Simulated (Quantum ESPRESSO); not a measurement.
Set up this calculation in Quantum ESPRESSO 7.5, as the native input.

* Task: single point
* Functional: PBE
* Potentials or basis: SSSP 1.3 efficiency PBE
* Cutoff: 748 eV
* Density cutoff: 5987 eV
* k mesh: 11 × 11 × 6
* Occupations: fermi-dirac, width 0.05 eV
* Spin: no spin polarisation
* Mixing beta: 0.5
* Most SCF iterations: 120
* SCF threshold: 4e-10 Ry

LiPt:

```
Pt Li
1.0
     2.72800    0.00000    0.00000
    -1.36400    2.36252    0.00000
     0.00000    0.00000    4.22600
Pt Li
1 1
Direct
  0.66667 0.33333 0.00000
  0.00000 0.00000 0.50000
```

These files were run (other wordings do the same):

pw.in

```
&CONTROL
  calculation = 'scf'
  prefix = 'pwscf'
  outdir = './tmp'
  pseudo_dir = './pseudo'
  tprnfor = .true.
  tstress = .true.
  disk_io = 'low'
/
&SYSTEM
  ibrav = 0
  celldm(1) = 8
  nat = 2
  ntyp = 2
  ecutwfc = 55
  ecutrho = 440
  nbnd = 16
  occupations = 'smearing'
  smearing = 'fd'
  degauss = 0.00367493
/
&ELECTRONS
  conv_thr = 4d-10
  electron_maxstep = 120
  mixing_beta = 0.5
/
ATOMIC_SPECIES
Pt   195.0840 pt_pbe_v1.4.uspp.F.UPF
Li     6.9400 li_pbe_v1.4.uspp.F.UPF
CELL_PARAMETERS alat
  0.6443966084974   0.0000000000000   0.0000000000000
 -0.3221983042487   0.5580638330656   0.0000000000000
  0.0000000000000   0.0000000000000   0.9982478253336
ATOMIC_POSITIONS crystal
Pt     0.6666666667    0.3333333333    0.0000000000
Li     0.0000000000    0.0000000000    0.5000000000
K_POINTS automatic
11 11 6 0 0 0
```

pp_density.in

```
&INPUTPP
  prefix = 'pwscf'
  outdir = './tmp'
  filplot = 'density.dat'
  plot_num = 0
/
&PLOT
  nfile = 1
  filepp(1) = 'density.dat'
  iflag = 3
  output_format = 6
  fileout = 'density.cube'
/
```

pp_potential.in

```
&INPUTPP
  prefix = 'pwscf'
  outdir = './tmp'
  filplot = 'potential.dat'
  plot_num = 11
/
&PLOT
  nfile = 1
  filepp(1) = 'potential.dat'
  iflag = 3
  output_format = 6
  fileout = 'potential.cube'
/
```

Potentials or basis: SSSP 1.3 efficiency PBE.

The run is started by

```bash
$ OMP_NUM_THREADS=1 pw.x -in pw.in > pw.out
$ OMP_NUM_THREADS=1 pp.x -in pp_density.in > pp_density.out
$ OMP_NUM_THREADS=1 pp.x -in pp_potential.in > pp_potential.out
```

Results of the run:

```json
{
  "Pressure": "3.8 GPa",
  "Band gap on the k mesh": "none (metal or under the smearing width)"
}
```

It took 27 s on 1 thread of Intel(R) Xeon(R) Platinum 8375C CPU @ 2.90GHz (Ice Lake), with other jobs on the host, peak memory 0.17 GiB.
